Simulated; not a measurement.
# LaIrGe3 (I4mm): the equilibrium volume

At what volume is LaIrGe3 (I4mm) free of pressure?

Method: DFT PBE, scalar-relativistic, plane waves, PAW.

## Step 1: The starting structure

Symmetry: I4mm, No. 107, tetragonal system. The conventional cell has a = 4.462 Å, b = 4.462 Å, c = 10.137 Å, α = 90.00°, β = 90.00°, γ = 90.00°. Ge (site symmetry 2mm) has 2 Ir at 2.47 Å and 2 Ge at 2.75 Å as nearest neighbours. Ge (site symmetry 4mm) is surrounded by 1 Ir at 2.42 Å and 4 Ge at 2.75 Å. Ir (site symmetry 4mm) has 5 Ge at 2.42 to 2.47 Å as nearest neighbours. La (site symmetry 4mm) has 12 Ge at 3.25 to 3.48 Å and 5 Ir at 3.44 to 3.55 Å as nearest neighbours.

Structure file:

```cif
data_structure
_symmetry_space_group_name_H-M 'I4mm'
_symmetry_Int_Tables_number 107
_cell_length_a 4.4620
_cell_length_b 4.4620
_cell_length_c 10.1371
_cell_angle_alpha 90.000
_cell_angle_beta 90.000
_cell_angle_gamma 90.000
_cell_volume 201.82
loop_
_atom_site_label
_atom_site_type_symbol
_atom_site_symmetry_multiplicity
_atom_site_Wyckoff_symbol
_atom_site_fract_x
_atom_site_fract_y
_atom_site_fract_z
_atom_site_occupancy
Ge1 Ge 4 b 0.50000 0.00000 0.34263 1
Ge2 Ge 2 a 0.00000 0.00000 0.00049 1
Ir1 Ir 2 a 0.00000 0.00000 0.23877 1
La1 La 2 a 0.50000 0.50000 0.07853 1
```

## Step 2: The first run (PBE, 6×6×6 mesh)

Input file input.yaml:

```yaml
crystal:
  lattice:
    - [-2.23100426, 2.23100426, 5.0685467]
    - [2.23100426, -2.23100426, 5.0685467]
    - [2.23100426, 2.23100426, -5.0685467]
  atoms:
    - { symbol: Ge, position: [0.34262793, 0.84262793, 0.5] }
    - { symbol: Ge, position: [0.84262793, 0.34262793, 0.5] }
    - { symbol: Ge, position: [0.00048547, 0.00048547, 0.0] }
    - { symbol: Ir, position: [0.23877015, 0.23877015, 0.0] }
    - { symbol: La, position: [0.57852601, 0.57852601, 0.0] }
basis:
  ecutwfc: 420
kpoints:
  mp_grid: { grid: [6, 6, 6] }
hamiltonian:
  xc: pbe
scf:
  occupations: { method: gaussian, width: 0.1 }
output:
  forces: true
  stress: true
  eigenvalues: true
```

Run with:

```sh
> dft run input.yaml --threads 8 --pin off --max-ram 14336MiB --backend cpu --events-out ev --progress --plain --runs-dir out
```

The log of the run, cut to the lines that bear on the results:

```text
Warning: RAYON_NUM_THREADS=8 ignored (pool sized by the plan → 8); use --threads N
[...]
Pseudopotentials: kind: paw
Pseudopotential: Ge, paw, valence charge 14, recommended cutoff 420 eV (normal), Ge.paw
Pseudopotential: Ir, paw, valence charge 17, recommended cutoff 420 eV (normal), Ir.paw
Pseudopotential: La, paw, valence charge 11, recommended cutoff 420 eV (normal), La.paw
Functional definition: PBE
[...]
Crystal: 5 atoms, lattice volume = 100.912 Å³
Basis set: ecut = 420 eV, 1985 PW (Γ), exchange–correlation on 80×80×80 points (8 copies of the dense FFT grid, shifted against one another)
Bands: 42, of which v1, the nominal top of the filled ones, is band 35 counted from 1 (34 counted from 0)
Symmetry: 8 space group operations
Space group: I4mm (ITA 107), of the structure as read, at distance tolerance 4.7e-5 Å
k-points: 30 of 216 (time reversal used)
[...]
SCF iter   1: F=—  HF=-31073.943159 eV  |F-HF|=—  |Δ(HF+E_count)|=         —  Δρ=3.45e-3  dr2=1.20e-2  ethr=1.77e-3  ⟨swp⟩=5.4  Hψ=4127  notcnv=0
[...]
SCF iter   8: F=-31073.944137 eV  HF=-31073.944138 eV  |F-HF|=6.32e-9  |Δ(HF+E_count)|=   2.97e-8  Δρ=3.42e-6  dr2=2.21e-8  ethr=1.43e-10  ⟨swp⟩=8.9  Hψ=5290  notcnv=0
[...]
SCF converged after 8 iterations
Free energy (F): -31073.944137 eV
[...]
E sigma→0 (E₀):  -31073.940456 eV
Entropy (-TS):   -0.007363 eV (-1.473 meV/atom)
Fermi energy:    13.969077 eV
[...]
--- Forces (eV/Å), atoms counted from 1 ---
  atom   1  Ge     0.00000000     0.00000000    -0.02379349
  atom   2  Ge    -0.00000000    -0.00000000    -0.02379349
  atom   3  Ge    -0.00000000    -0.00000000     0.07058585
  atom   4  Ir     0.00000000     0.00000000    -0.05359797
  atom   5  La     0.00000000    -0.00000000     0.03051107
[...]
--- Stress (GPa, compression-positive) ---
        0.848367       0.000000      -0.000000
        0.000000       0.848367       0.000000
       -0.000000       0.000000       1.230953
  P = ⅓ Tr σ = 0.9759 GPa (9.759 kbar)
--- Band table (eV; the first three rows and the last of 30) ---
[...]
```

It took 2.2 s on 8 threads of Arm Neoverse V1, shared host; peak memory 0.55 GiB.

This gives: volume 20.182 Å³/atom, pressure 0.98 GPa, metallic.

## Step 3: Relaxing cell and atoms

Edit input.yaml of step 2 so:

```diff
@@ -14,3 +14,3 @@
 kpoints:
-  mp_grid: { grid: [6, 6, 6] }
+  mp_grid: { grid: [10, 10, 10] }
 hamiltonian:
@@ -18,3 +18,3 @@
 scf:
-  occupations: { method: gaussian, width: 0.1 }
+  occupations: { method: gaussian, width: 0.05 }
 output:
@@ -23 +23,6 @@
   eigenvalues: true
+relax:
+  adjacent_minimum: "off"
+  f_tol: 0.005
+  max_steps: 80
+  cell: { stress_tol: 0.05 }
```

Run with:

```sh
> dft run input.yaml --threads 8 --pin off --max-ram 14336MiB --backend cpu --events-out ev --progress --plain --runs-dir out
```

The log of the run:

```text
Warning: RAYON_NUM_THREADS=8 ignored (pool sized by the plan → 8); use --threads N
Engine: dft, aarch64-unknown-linux-gnu
[... 5 set-up lines as earlier in the session ...]
  parameter kappa = 0.804
  parameter beta = 0.06672455060314922
  exchange = pbe_x(kappa = kappa, mu = beta*pi^2/3)
  correlation = pbe_c(beta = beta)
Crystal: 5 atoms, lattice volume = 100.912 Å³
Basis set: ecut = 420 eV, 1985 PW (Γ), exchange–correlation on 80×80×80 points (8 copies of the dense FFT grid, shifted against one another)
Bands: 42, of which v1, the nominal top of the filled ones, is band 35 counted from 1 (34 counted from 0)
[... 2 set-up lines as earlier in the session ...]
k-points: 102 of 1000 (time reversal used)
Non-local potential: Ge, projectors of the file, l = 0: 2, l = 1: 2, l = 2: 3, l = 3: 1
Non-local potential: Ir, projectors of the file, l = 0: 3, l = 1: 2, l = 2: 2, l = 3: 1
Non-local potential: La, projectors of the file, l = 0: 3, l = 1: 2, l = 2: 2, l = 3: 3
PAW form: soft (Blöchl's): semilocal exchange-correlation on the pseudo side does not see the compensation charge
PAW one-centre angular grid: Ge, 590 points (default); XC on 64 Gauss nodes
PAW one-centre angular grid: Ir, 590 points (default); XC on 64 Gauss nodes
PAW one-centre angular grid: La, 590 points (default); XC on 64 Gauss nodes
Initial density: superposition of atomic densities (neutral atoms: chi_scale 0, normalization atom), corrected by the library's trained network
Initial wavefunctions: pseudopotential atomic-orbital guess
Functional: x = pbe(κ = 0.804, μ = 0.2195149727645171), c = pbe(β = 0.06672455060314922)
SCF iter   1: F=—  HF=-31073.961727 eV  |F-HF|=—  |Δ(HF+E_count)|=         —  Δρ=3.30e-3  dr2=9.20e-3  ethr=1.77e-3  ⟨swp⟩=5.7  Hψ=14291  notcnv=0  defer=1
preconditioner: auto → Kerker (q_TF=auto, 2.567 Å⁻¹)  [metal: Δε(μ)=0.020 eV  Ē_g=17.304 eV  σ=0.050 eV  W_gap=0.22  n_scr=32 (ndim 8)  ℏωp=28.6 eV  f_vac=0.000  D(μ)=1.43/eV (n_scr^D=10)]
SCF iter   2: F=—  HF=-31073.962982 eV  |F-HF|=—  |Δ(HF+E_count)|=   1.26e-3  Δρ=1.92e-3  dr2=2.88e-3  ethr=1.31e-5  ⟨swp⟩=2.1  Hψ=8618  notcnv=0  defer=4
SCF iter   3: F=—  HF=-31073.963545 eV  |F-HF|=—  |Δ(HF+E_count)|=   5.63e-4  Δρ=7.84e-4  dr2=8.93e-4  ethr=4.12e-6  ⟨swp⟩=2.0  Hψ=5082  notcnv=0  defer=4
SCF iter   4: F=—  HF=-31073.963525 eV  |F-HF|=—  |Δ(HF+E_count)|=   2.01e-5  Δρ=1.80e-4  dr2=3.67e-5  ethr=1.28e-6  ⟨swp⟩=2.0  Hψ=5792  notcnv=0  defer=4
SCF iter   5: F=—  HF=-31073.963534 eV  |F-HF|=—  |Δ(HF+E_count)|=   8.38e-6  Δρ=5.76e-5  dr2=4.76e-6  ethr=5.24e-8  ⟨swp⟩=2.0  Hψ=7313  notcnv=0  defer=4
SCF iter   6: F=—  HF=-31073.963534 eV  |F-HF|=—  |Δ(HF+E_count)|=   9.39e-9  Δρ=2.70e-5  dr2=9.69e-7  ethr=6.79e-9  ⟨swp⟩=2.0  Hψ=7120  notcnv=0  defer=4
SCF iter   7: F=—  HF=-31073.963533 eV  |F-HF|=—  |Δ(HF+E_count)|=   4.01e-7  Δρ=1.11e-5  dr2=1.91e-7  ethr=1.38e-9  ⟨swp⟩=2.5  Hψ=7291  notcnv=0  defer=4
SCF iter   8: F=-31073.963533 eV  HF=-31073.963533 eV  |F-HF|=3.81e-9  |Δ(HF+E_count)|=   1.61e-8  Δρ=2.41e-6  dr2=1.06e-8  ethr=1.43e-10  ⟨swp⟩=8.7  Hψ=17851  notcnv=0
SCF 1 converged in 8 iterations: F = -31073.963533 eV  dr2 = 1.06e-8
relax step   1: F+E_penalty+E_count = -31073.96353333 eV  Δ(F+E_penalty+E_count) = +0.000e0 eV  max|allowed force component| = 5.671e-2 eV/Å  Δτ_max = 0.0000 Å  P = +1.043 GPa  Ω = 100.912 Å³  (8 SCF iters, dr2 threshold 1.00e-7 eV, accepted)
Crystal: 5 atoms, lattice volume = 102.359 Å³
Basis set: ecut = 420 eV, 1993 PW (Γ), exchange–correlation on 80×80×80 points (8 copies of the dense FFT grid, shifted against one another)
Initial density: handed on by an earlier stage of this run
Initial wavefunctions: those handed on with the density
iter 1 solved again at ethr=6.52e-6 eV; its pass at ethr=3.10e-3 eV (dr2=4.56e-3 eV) is discarded
SCF iter   1: F=—  HF=-31073.966235 eV  |F-HF|=—  |Δ(HF+E_count)|=         —  Δρ=1.29e-3  dr2=4.67e-3  ethr=6.52e-6  ⟨swp⟩=1.8  Hψ=20544  notcnv=0
preconditioner: auto → Kerker (q_TF=auto, 2.561 Å⁻¹)  [metal: Δε(μ)=0.028 eV  Ē_g=17.291 eV  σ=0.050 eV  W_gap=0.31  n_scr=32 (ndim 8)  ℏωp=28.4 eV  f_vac=0.000  D(μ)=1.39/eV (n_scr^D=10)]
SCF iter   2: F=—  HF=-31073.965603 eV  |F-HF|=—  |Δ(HF+E_count)|=   6.32e-4  Δρ=5.73e-4  dr2=9.29e-4  ethr=6.52e-6  ⟨swp⟩=2.0  Hψ=5559  notcnv=0
SCF iter   3: F=—  HF=-31073.965447 eV  |F-HF|=—  |Δ(HF+E_count)|=   1.56e-4  Δρ=3.21e-4  dr2=3.72e-4  ethr=1.33e-6  ⟨swp⟩=2.0  Hψ=6114  notcnv=0
SCF iter   4: F=—  HF=-31073.965359 eV  |F-HF|=—  |Δ(HF+E_count)|=   8.85e-5  Δρ=8.20e-5  dr2=1.16e-5  ethr=5.31e-7  ⟨swp⟩=2.0  Hψ=6065  notcnv=0
SCF iter   5: F=—  HF=-31073.965358 eV  |F-HF|=—  |Δ(HF+E_count)|=   1.25e-6  Δρ=3.96e-5  dr2=2.37e-6  ethr=1.66e-8  ⟨swp⟩=2.0  Hψ=7707  notcnv=0
SCF iter   6: F=-31073.965357 eV  HF=-31073.965357 eV  |F-HF|=1.56e-7  |Δ(HF+E_count)|=   7.53e-7  Δρ=1.44e-5  dr2=3.34e-7  ethr=7.14e-10  ⟨swp⟩=7.1  Hψ=20557  notcnv=0
SCF 2 converged in 6 iterations: F = -31073.965357 eV  dr2 = 3.34e-7
relax step   2: F+E_penalty+E_count = -31073.96535670 eV  Δ(F+E_penalty+E_count) = -1.823e-3 eV  max|allowed force component| = 3.776e-2 eV/Å  Δτ_max = 0.0081 Å  P = -0.539 GPa  Ω = 102.359 Å³  energy of the carried Pulay correction = -3.086e-4 eV  (6 SCF iters, dr2 threshold 5.00e-7 eV, accepted)
Crystal: 5 atoms, lattice volume = 101.849 Å³
iter 1 solved again at ethr=8.65e-7 eV; its pass at ethr=3.10e-3 eV (dr2=6.05e-4 eV) is discarded
SCF iter   1: F=—  HF=-31073.966575 eV  |F-HF|=—  |Δ(HF+E_count)|=         —  Δρ=4.98e-4  dr2=6.79e-4  ethr=8.65e-7  ⟨swp⟩=2.0  Hψ=20074  notcnv=0
preconditioner: auto → Kerker (q_TF=auto, 2.563 Å⁻¹)  [metal: Δε(μ)=0.029 eV  Ē_g=17.276 eV  σ=0.050 eV  W_gap=0.30  n_scr=32 (ndim 8)  ℏωp=28.5 eV  f_vac=0.000  D(μ)=1.42/eV (n_scr^D=10)]
SCF iter   2: F=—  HF=-31073.966486 eV  |F-HF|=—  |Δ(HF+E_count)|=   8.89e-5  Δρ=2.27e-4  dr2=1.39e-4  ethr=8.65e-7  ⟨swp⟩=2.0  Hψ=5143  notcnv=0
SCF iter   3: F=—  HF=-31073.966470 eV  |F-HF|=—  |Δ(HF+E_count)|=   1.63e-5  Δρ=1.23e-4  dr2=5.51e-5  ethr=1.98e-7  ⟨swp⟩=1.7  Hψ=4703  notcnv=0
SCF iter   4: F=—  HF=-31073.966456 eV  |F-HF|=—  |Δ(HF+E_count)|=   1.45e-5  Δρ=3.23e-5  dr2=1.70e-6  ethr=7.87e-8  ⟨swp⟩=2.0  Hψ=6144  notcnv=0
SCF iter   5: F=-31073.966455 eV  HF=-31073.966455 eV  |F-HF|=3.50e-7  |Δ(HF+E_count)|=   2.44e-7  Δρ=1.44e-5  dr2=3.05e-7  ethr=7.14e-10  ⟨swp⟩=7.0  Hψ=20162  notcnv=0
SCF 3 converged in 5 iterations: F = -31073.966455 eV  dr2 = 3.05e-7
relax step   3: F+E_penalty+E_count = -31073.96645503 eV  Δ(F+E_penalty+E_count) = -1.098e-3 eV  max|allowed force component| = 4.486e-3 eV/Å  Δτ_max = 0.0038 Å  P = -0.010 GPa  Ω = 101.849 Å³  energy of the carried Pulay correction = -2.003e-4 eV  (5 SCF iters, dr2 threshold 5.00e-7 eV, accepted)
Basis set: ecut = 420 eV, 1985 PW (Γ), exchange–correlation on 90×90×90 points (8 copies of the dense FFT grid, shifted against one another)
Initial wavefunctions: pseudopotential atomic-orbital guess (no wavefunctions were taken with the density)
iter 1 solved again at ethr=1.46e-7 eV; its pass at ethr=3.10e-3 eV (dr2=1.02e-4 eV) is discarded
SCF iter   1: F=—  HF=-31073.966024 eV  |F-HF|=—  |Δ(HF+E_count)|=         —  Δρ=3.37e-4  dr2=2.80e-6  ethr=1.46e-7  ⟨swp⟩=3.9  Hψ=26777  notcnv=0
preconditioner: auto → Kerker (q_TF=auto, 2.563 Å⁻¹)  [metal: Δε(μ)=0.032 eV  Ē_g=17.285 eV  σ=0.050 eV  W_gap=0.33  n_scr=32 (ndim 8)  ℏωp=28.5 eV  f_vac=0.000  D(μ)=1.41/eV (n_scr^D=10)]
SCF iter   2: F=—  HF=-31073.966488 eV  |F-HF|=—  |Δ(HF+E_count)|=   4.64e-4  Δρ=1.71e-4  dr2=7.55e-7  ethr=3.99e-9  ⟨swp⟩=1.4  Hψ=4567  notcnv=0
SCF iter   3: F=—  HF=-31073.966648 eV  |F-HF|=—  |Δ(HF+E_count)|=   1.61e-4  Δρ=8.67e-6  dr2=4.88e-8  ethr=1.08e-9  ⟨swp⟩=2.5  Hψ=7604  notcnv=0
SCF iter   4: F=—  HF=-31073.966648 eV  |F-HF|=—  |Δ(HF+E_count)|=   1.89e-7  Δρ=3.49e-6  dr2=1.73e-8  ethr=6.98e-11  ⟨swp⟩=2.0  Hψ=7267  notcnv=0
SCF iter   5: F=—  HF=-31073.966648 eV  |F-HF|=—  |Δ(HF+E_count)|=   3.04e-8  Δρ=1.50e-6  dr2=4.67e-9  ethr=2.47e-11  ⟨swp⟩=2.0  Hψ=6198  notcnv=0
SCF iter   6: F=—  HF=-31073.966648 eV  |F-HF|=—  |Δ(HF+E_count)|=  2.69e-10  Δρ=2.91e-7  dr2=1.17e-10  ethr=6.67e-12  ⟨swp⟩=2.0  Hψ=6140  notcnv=0
SCF iter   7: F=-31073.966648 eV  HF=-31073.966648 eV  |F-HF|=7.28e-12  |Δ(HF+E_count)|=  1.09e-11  Δρ=1.45e-7  dr2=3.22e-11  ethr=1.00e-12  ⟨swp⟩=4.7  Hψ=15510  notcnv=0
SCF 4 converged in 7 iterations: F = -31073.966648 eV  dr2 = 3.22e-11
relax step   4: F+E_penalty+E_count = -31073.96664849 eV  Δ(F+E_penalty+E_count) = -1.935e-4 eV  max|allowed force component| = 4.628e-3 eV/Å  Δτ_max = 0.0000 Å  P = -0.011 GPa  Ω = 101.849 Å³  stress off target by 1.50e-2 GPa  SCF on the basis re-selected at this cell (its energy is not comparable with the rows above)  (7 SCF iters)
basis re-selected at this cell: Δ(F+E_penalty+E_count) = -1.935e-4 eV, ΔP = -0.001 GPa vs the last step (what re-selecting the basis moved, of the pressure what is left beyond the Pulay correction that the steps carried, after the strain that the cell walked since its last selection, with what the two solves' SCF thresholds leave and, on support functions, any second-order correction that the steps lacked; it is no measure of the basis error at this ecutwfc). The dense FFT grid was sized anew with the basis: this SCF ran on 45×45×45 points, the steps before it on 40×40×40, so part of this shift can come from that change (see relax.cell in the input reference). This SCF's stress stands 1.50e-2 GPa from its target on what of the cell is left free (relax.cell.stress_tol is 5.00e-2 GPa) and its largest allowed force component is 4.63e-3 eV/Å (relax.f_tol is 5.00e-3 eV/Å): within both
SCF converged after 7 iterations
Free energy (F): -31073.966648 eV
Harris-Foulkes:  -31073.966648 eV  (|F-HF|=7.28e-12)
Internal energy: -31073.964883 eV  (E = F + TS)
E sigma→0 (E₀):  -31073.965766 eV
Entropy (-TS):   -0.001765 eV (-0.353 meV/atom)
Fermi energy:    13.820300 eV
--- Per-component energies (eV) ---
  E_band       = -520.485646
  E_kinetic    = 1150.002531
  E_local      = -9060.859948  (includes V_loc(G=0)·N_el)
  E_nonlocal   = 1423.076036
  E_hartree    = 3921.542286
  E_xc         = -635.567648
  E_vxc        = -643.633067  (∫ρ·V_xc dr)
  E_paw        = -20698.761914  (= ΣΔE_a)
  E_vpaw       = -1232.157346  (= ΣTr[D̂ρ^β])
  E_aug_tail   = 0.001119  (compensation charges beyond the density's cutoff)
  E_ewald      = -7173.397344
  E_smearing   = -0.001765  (= −TS)
  E_closure    = -0.000000  (closes the sum)
  Σ components = -31073.966648   (vs F -31073.966648, Δ=0.00e0)
--- Forces (eV/Å), atoms counted from 1 ---
  atom   1  Ge     0.00000000     0.00000000     0.00188832
  atom   2  Ge    -0.00000000    -0.00000000     0.00188832
  atom   3  Ge    -0.00000000    -0.00000000     0.00143690
  atom   4  Ir     0.00000000    -0.00000000    -0.00462755
  atom   5  La     0.00000000     0.00000000    -0.00058489
  max |Σ_I F_I| component: 1.09e-6 eV/Å
--- Stress (GPa, compression-positive) ---
       -0.009475       0.000000      -0.000000
        0.000000      -0.009475       0.000000
       -0.000000      -0.000000      -0.015009
  P = ⅓ Tr σ = -0.0113 GPa (-0.113 kbar)
--- Band table (eV; the first three rows and the last of 102) ---
  k-point 0: bands = ["-78.2325", "-35.1707", "-35.1707", "-35.1409", "-19.0539", "-10.8994", "-10.8809", "-10.8627", "-10.8601", "-10.8601", "-10.7848", "-10.7729", "-10.7585", "-10.7585", "-10.7508", "-10.6778", "-10.6587", "-10.6272", "-10.6160", "-10.6160", "-2.8842", "-2.7377", "-2.7377", "1.8134", "6.3676", "6.3859", "9.0055", "9.0055", "9.8409", "10.6605", "11.0876", "11.1997", "12.3684", "12.3684", "13.7495", "13.7495", "15.0161", "15.0658", "15.5974", "15.6174", "15.6174", "15.7486"]
  k-point 1: bands = ["-78.2325", "-35.1708", "-35.1708", "-35.1408", "-19.0522", "-10.8980", "-10.8764", "-10.8649", "-10.8595", "-10.8594", "-10.7894", "-10.7711", "-10.7613", "-10.7586", "-10.7507", "-10.6776", "-10.6583", "-10.6281", "-10.6162", "-10.6161", "-2.8797", "-2.7667", "-2.7550", "1.9871", "6.1403", "6.3692", "8.7271", "9.1111", "10.1159", "10.9572", "11.0040", "11.1444", "12.4381", "12.5680", "12.8522", "13.4840", "15.2317", "15.2927", "15.5962", "15.5965", "15.6240", "15.7616"]
  k-point 2: bands = ["-78.2325", "-35.1712", "-35.1711", "-35.1407", "-19.0477", "-10.8945", "-10.8701", "-10.8644", "-10.8583", "-10.8582", "-10.8019", "-10.7684", "-10.7660", "-10.7587", "-10.7501", "-10.6771", "-10.6568", "-10.6300", "-10.6172", "-10.6166", "-2.8751", "-2.8235", "-2.8000", "2.4639", "5.6470", "6.2923", "8.4573", "9.3658", "10.1567", "10.5891", "11.0697", "11.5944", "11.9721", "12.3723", "12.8326", "13.5814", "15.2845", "15.5136", "15.5384", "15.6134", "15.6520", "15.7711"]
  k-point 101: bands = ["-78.2325", "-35.1707", "-35.1707", "-35.1409", "-19.0526", "-10.9004", "-10.8806", "-10.8626", "-10.8601", "-10.8601", "-10.7848", "-10.7705", "-10.7584", "-10.7584", "-10.7520", "-10.6780", "-10.6582", "-10.6279", "-10.6158", "-10.6158", "-3.0087", "-2.7445", "-2.7445", "2.6151", "5.0601", "6.2028", "9.4319", "9.4430", "9.4430", "11.1319", "11.3971", "11.3971", "11.6449", "13.5070", "14.6279", "14.6279", "14.7666", "15.1158", "15.5587", "15.5788", "15.6965", "15.6965"]
--- Relaxed structure (3 steps of the walk, 3 accepted, 1 SCFs on fresh bases) ---
  F+E_penalty+E_count = -31073.96664849 eV   max|allowed force component| = 4.628e-3 eV/Å   (the final SCF, on the basis selected at the relaxed cell)
  cell:  # Å, volume = 101.8489 Å³
    - [-2.237811622317963, 2.237811622317963, 5.08451228907479]
    - [2.237811622317963, -2.237811622317963, 5.08451228907479]
    - [2.237811622317963, 2.237811622317963, -5.08451228907479]
  atoms:
    - { symbol: Ge, position: [0.3425017816572018, 0.8425017816572018, 0.5] }
    - { symbol: Ge, position: [0.8425017816572018, 0.3425017816572018, 0.5] }
    - { symbol: Ge, position: [0.0005061011287991958, 0.0005061011287991958, -5.924001285486556e-34] }
    - { symbol: Ir, position: [0.23857840319493523, 0.23857840319493523, 2.6992694984648442e-34] }
    - { symbol: La, position: [0.5789494223618619, 0.5789494223618619, -5.47536494885571e-34] }
```

Run time: 30 s. Hardware: 8 threads of Arm Neoverse V1, shared host; peak memory 0.81 GiB.

Step by step:

```csv
step,energy from step 1 (meV/atom),largest force component (eV/Å),pressure (GPa),volume (Å³/atom)
1,0.0,0.057,1.04,20.182
2,-0.4,0.038,-0.54,20.472
3,-0.6,0.004,-0.01,20.370
4,-0.6,0.005,-0.01,20.370
```

Step 1 is the start. Step 4 repeats the geometry before it on a plane-wave basis chosen anew for the final cell, which leaves the energy as it was. The run keeps the 8 symmetry operations that it found, so it can't reach a distortion that breaks them.

This gives: volume 20.370 Å³/atom, pressure -0.01 GPa, metallic.

## Step 4: The cell, before and after

The cell before and after:

| cell as typed | before | after | change |
| --- | --- | --- | --- |
| a (Å) | 5.970 | 5.989 | +0.3 % |
| b (Å) | 5.970 | 5.989 | +0.3 % |
| c (Å) | 5.970 | 5.989 | +0.3 % |
| volume (Å³/atom) | 20.182 | 20.370 | +0.9 % |
| shortest distance (Å) | 2.416 | 2.421 | +0.2 % |
| space group | I4mm | I4mm | same |

## Step 5: Outcome

| quantity | value |
| --- | --- |
| volume | 20.370 Å³/atom |
| pressure | -0.01 GPa |
| conventional cell | a = 4.476 Å, b = 4.476 Å, c = 10.169 Å, α = 90.00°, β = 90.00°, γ = 90.00° |
| gap on the mesh | none (metal) |

From the first run shown, the volume went from 20.18 to 20.37 Å³/atom (+0.9 %) in 2 runs, where the pressure is zero within 0.01 GPa. Spin–orbit coupling is left out, though the cell holds Ir; in elements this heavy it can shift levels and gaps by tenths of an eV.
